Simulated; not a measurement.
A 4-atom cell of Ca2AsI started from a crystallographic database at its r2SCAN geometry, run at 2 levels of theory. (Simulation; spin polarisation is off.)

The LDA input:
```yaml
crystal:
  lattice:
    - [2.1916970912, 1.2653769056, 7.4573618631]
    - [-2.1916970912, 1.2653769056, 7.4573618631]
    - [0.0, -2.5307538111, 7.4573618631]
  atoms:
    - { symbol: Ca, position: [0.2311409755, 0.2311409755, 0.2311409755] }
    - { symbol: Ca, position: [0.7688590245, 0.7688590245, 0.7688590245] }
    - { symbol: As, position: [0.5, 0.5, 0.5] }
    - { symbol: I, position: [0.0, 0.0, 0.0] }
kpoints:
  mp_grid: { grid: [8, 8, 8] }
  band_path:
    path:
      - [0.0, 0.0, 0.0]
      - [0.5, 0.5, 0.5]
      - [0.8141387754, 0.1858612246, 0.5]
      - [0.5, -0.1858612246, 0.1858612246]
      - [0.5, 0.0, 0.0]
      - [0.3429306123, -0.3429306123, 0.0]
      - [0.6570693877, 0.0, 0.3429306123]
      - [0.5, 0.0, 0.5]
    npoints: 1
hamiltonian:
  xc: lda
scf:
  occupations: { method: fixed }
  n_extra_bands: 5
output:
  forces: true
  stress: true
  eigenvalues: true
  write_density: true
  write_potential: true
  elf: true
  volumetric_format: npy
```

Main results, then, where recorded, the levels near the gap in eV from the Fermi energy (columns number the bands from 0), one row a point of the path (Γ, T, H₂, H₀, L, S₀, S₂, F):
```
Crystal: 4 atoms, lattice volume = 124.090 Å³
Symmetry: 12 space group operations
Space group: R-3m (ITA 166)
```
```
Basis set: ecut = 420 eV, 2443 PW (Γ), FFT grids on a1−a2, a2, −a2+a3
k-points: 65 of 512
SCF converged after 7 iterations
Free energy (F): -15680.560480 eV
Fermi energy:    6.645695 eV
--- Forces (eV/Å), atoms counted from 1 ---
  atom   1  Ca      0.00000      0.00000    -0.07894
  atom   2  Ca      0.00000      0.00000      0.07894
  atom   3  As      0.00000      0.00000      0.00000
  atom   4  I       0.00000      0.00000      0.00000
--- Stress (GPa, compression-positive) ---
       -2.937220       0.000000       0.000000
        0.000000      -2.937220       0.000000
        0.000000       0.000000      -2.737493
  P = ⅓ Tr σ = -2.8706 GPa (-28.706 kbar)
```
```tsv
band_23	band_24	band_25	band_26	band_27	band_28
-0.526	0.000	0.000	1.976	2.905	2.905
-1.635	-0.166	-0.166	2.315	3.173	3.173
-1.379	-1.267	-0.430	2.717	2.726	3.633
-1.379	-1.267	-0.430	2.717	2.726	3.633
-2.047	-0.730	-0.302	2.096	2.874	3.539
-1.347	-1.328	-0.439	2.656	2.936	3.521
-1.347	-1.328	-0.439	2.656	2.936	3.521
-1.593	-0.402	-0.297	1.456	2.707	2.857
```

LDA gives an indirect gap of 1.46 eV, from Γ to F; the least direct gap is 1.75 eV at F.

r2SCAN. Against the first input these blocks differ (the band path and keys that only write files left aside):
```yaml
hamiltonian:
  xc: r2scan
```

```
Basis set: ecut = 500 eV, 3105 PW (Γ), FFT grids on a1−a3, a2−a3, a3
k-points: 65 of 512
SCF converged after 7 iterations
Free energy (F): -16042.547585 eV
Fermi energy:    6.814214 eV
--- Forces (eV/Å), atoms counted from 1 ---
  atom   1  Ca      0.00000      0.00000      0.00095
  atom   2  Ca      0.00000      0.00000    -0.00095
  atom   3  As      0.00000      0.00000      0.00000
  atom   4  I       0.00000      0.00000      0.00000
--- Stress (GPa, compression-positive) ---
       -0.006187       0.000000       0.000000
        0.000000      -0.006187       0.000000
        0.000000       0.000000      -0.011375
  P = ⅓ Tr σ = -0.0079 GPa (-0.079 kbar)
```
```tsv
band_23	band_24	band_25	band_26	band_27	band_28
-0.568	0.000	0.000	2.808	3.402	3.402
-1.568	-0.147	-0.147	2.956	3.689	3.689
-1.390	-1.271	-0.465	3.215	3.235	4.190
-1.390	-1.271	-0.465	3.215	3.235	4.190
-2.034	-0.750	-0.313	2.558	3.405	4.122
-1.357	-1.331	-0.474	3.158	3.453	4.062
-1.357	-1.331	-0.474	3.158	3.453	4.062
-1.640	-0.436	-0.310	1.882	3.252	3.493
```

The r2SCAN gap is indirect, 1.88 eV (Γ to F), below the direct gap of 2.19 eV at F. The mean stress is close to zero (-0.01 GPa).

Totals of different functionals can't be compared.

Spin-orbit coupling is left out, which matters wherever the heavy atoms make up the band edges.

Run times: 5 timed runs behind this (inputs of 4 atoms) took 8.1 to 26 s of wall time each (median 12 s), on 2 threads (processor not recorded). Among them: LDA single point, 8.1 s; r2SCAN single point, 13 s; r2SCAN relaxation, 26 s. Launch command: `dft run input.yaml --threads 2 --pin off --max-ram 2211MiB --backend cpu --events-out ev --progress --plain --runs-dir out`. This isn't a like-for-like benchmark. The program was a development build.
